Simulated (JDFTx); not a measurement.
PrZn:

```
Pr Zn
1.0
     3.69200    0.00000    0.00000
     0.00000    3.69200    0.00000
     0.00000    0.00000    3.69200
Pr Zn
1 1
Direct
  0.00000 0.00000 0.00000
  0.50000 0.50000 0.50000
```

* Program: JDFTx 1.7.0 (patched build)
* Task: single point
* Functional: PBE
* Potentials or basis: PseudoDojo-SR-PBE-0.4 3+ lanthanide files (Pr) + PseudoDojo-SR-PBE-0.5-standard (Zn)
* Cutoff: 1143 eV
* Density cutoff: 9143 eV
* k mesh: 7 × 7 × 7
* Occupations: fermi-dirac, width 0.05 eV
* Spin: no spin polarisation

On this cell: largest force zero by symmetry; band gap on the k mesh none (metal or under the smearing width).

The same run follows on a disturbed copy (atoms moved at random, drawn with an rms of 0.05 Å):

```
Pr Zn
1.0
     3.69200    0.00000    0.00000
     0.00000    3.69200    0.00000
     0.00000    0.00000    3.69200
Pr Zn
1 1
Direct
  0.99200 0.00211 0.00833
  0.50716 0.51957 0.49367
```

Task: What changes?

Result: The energy (extrapolated to zero smearing) moves by +6.2 meV/atom; largest force 0.249 eV/Å; band gap on the k mesh none (metal or under the smearing width).

Forces on the atoms (eV/Å):
```
Pr   0.138  0.159 -0.134
Zn  -0.138 -0.159  0.134
```

Caveats: the 4f electrons are frozen in the core as for a trivalent ion, so they carry no moment and show no levels.

Run times: of two timed runs behind this (PBE single point; inputs of 2 atoms), the shorter took 67 s of wall time and the longer 7.8 min, on one thread of Intel Xeon 6975P-C (Granite Rapids). Launch command: `jdftx -c 1 -i PrZn.in -o PrZn.out`. The hosts were shared, so the times are rough.
